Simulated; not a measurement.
# TeO2: the band gap up the ladder of functionals

The task here is to estimate one member of a computed series from the others.

The runs shown are made with an electronic-structure code. PAW datasets, plane waves. Computed at 0 K without zero-point motion; spin polarisation is off.

**Starting point**

The cell was relaxed beforehand with r2SCAN.

The symmetry is P4_12_12 (No. 92, tetragonal); conventional cell a = 4.845 Å, c = 7.704 Å, 15.07 Å³ an atom. Te has 4 O at 1.88–2.13 Å; O has 2 Te at 1.88–2.13 Å.

The structure in full:

Space group P4_12_12 (No. 92). a = 4.845 Å, b = 4.845 Å, c = 7.704 Å, α = 90.00°, β = 90.00°, γ = 90.00°
```tsv
atom	site	symmetry	x	y	z
Te	4a	..2	0.0299	0.0299	0.0000
O	8b	1	0.1389	0.2619	0.1840
```

The first run:

Input file input.yaml:

```yaml
crystal:
  lattice:
    - [4.8445085981, 0.0, 0.0]
    - [0.0, 4.8445085981, 0.0]
    - [0.0, 0.0, 7.7039424277]
  atoms:
    - { symbol: Te, position: [0.0299131561, 0.0299131561, 0.0] }
    - { symbol: Te, position: [0.4700868439, 0.5299131561, 0.25] }
    - { symbol: Te, position: [0.9700868439, 0.9700868439, 0.5] }
    - { symbol: Te, position: [0.5299131561, 0.4700868439, 0.75] }
    - { symbol: O, position: [0.1389142231, 0.2619244945, 0.1839992615] }
    - { symbol: O, position: [0.2380755055, 0.6389142231, 0.4339992615] }
    - { symbol: O, position: [0.8610857769, 0.7380755055, 0.6839992615] }
    - { symbol: O, position: [0.7619244945, 0.3610857769, 0.9339992615] }
    - { symbol: O, position: [0.6389142231, 0.2380755055, 0.5660007385] }
    - { symbol: O, position: [0.7380755055, 0.8610857769, 0.3160007385] }
    - { symbol: O, position: [0.3610857769, 0.7619244945, 0.0660007385] }
    - { symbol: O, position: [0.2619244945, 0.1389142231, 0.8160007385] }
kpoints:
  mp_grid: { grid: [6, 6, 4] }
  band_path:
    path:
      - [[0.0, 0.0, 0.0], [-1.024568301458e-50, 0.5, 3.364928328574e-35], [0.5, 0.5, 3.364928328574e-35], [0.0, 0.0, 0.0], [1.773863964653e-85, -9.765387889224e-52, 0.5], [-1.024568301458e-50, 0.5, 0.5], [0.5, 0.5, 0.5], [1.773863964653e-85, -9.765387889224e-52, 0.5]]
      - [[-1.024568301458e-50, 0.5, 3.364928328574e-35], [-1.024568301458e-50, 0.5, 0.5]]
      - [[0.5, 0.5, 3.364928328574e-35], [0.5, 0.5, 0.5]]
    npoints: 10
hamiltonian:
  xc: pbe
scf:
  occupations: { method: fermi_dirac, width: 0.02 }
  n_extra_bands: 7
output:
  forces: true
  stress: true
  eigenvalues: true
```

Launch:

```sh
dft run input.yaml --threads 4 --pin off --max-ram 7372MiB --backend cpu --events-out ev --progress --plain --runs-dir out
```

Steps of the session up to this table: PBE bands along the symmetry lines; Single point with r2SCAN; HSE06 at the same geometry; PBE+SOC; PBE0 at the same geometry; LDA at the same geometry; DDH-PBE0; r2SCANh at the same geometry.

One table of the session follows, with a row left open; its other results are not shown here.

```
   level  gap (eV)
     PBE      3.04
  r2SCAN      3.43
   HSE06      4.16
 PBE+SOC      2.96
    PBE0      4.88
     LDA      2.95
DDH-PBE0         ?
 r2SCANh      4.11
```

Q: Estimate the row for DDH-PBE0 from the others.

The run gave: gap (eV): 4.39. In the column «gap (eV)» it lies between HSE06 (4.16) and PBE0 (4.88).

Meshes: PBE 6×6×4, r2SCAN 6×6×4, HSE06 4×4×2, PBE+SOC 6×6×4, PBE0 4×4×2, LDA 6×6×4, DDH-PBE0 4×4×2, r2SCANh 4×4×2

In words: LDA gives the least gap, 2.95 eV, and PBE0 the largest, 4.88 eV. Against HSE06, PBE is short by 1.12 eV, at 73 % of it, and r2SCAN 82 %. PBE0 lies 0.72 eV above HSE06, which differs from it by screening the long-range exchange.

To keep in mind: Warnings in the runs' records: stress scf threshold loose, stress exchange threshold loose.

Timing: 8 timed runs behind this (inputs of 12 atoms) took 13 s to 3.5 min of wall time each (median 2.3 min), on 4 threads of Arm Neoverse V1. Among them: LDA single point, 13 s; r2SCAN single point, 23 s; PBE band structure, 25 s; PBE0 single point, 2.6 min; HSE06 single point, 2.7 min; r2SCANh single point, 3.5 min. Each time covers all that its run computed. The hosts were shared, and the program was a development build.
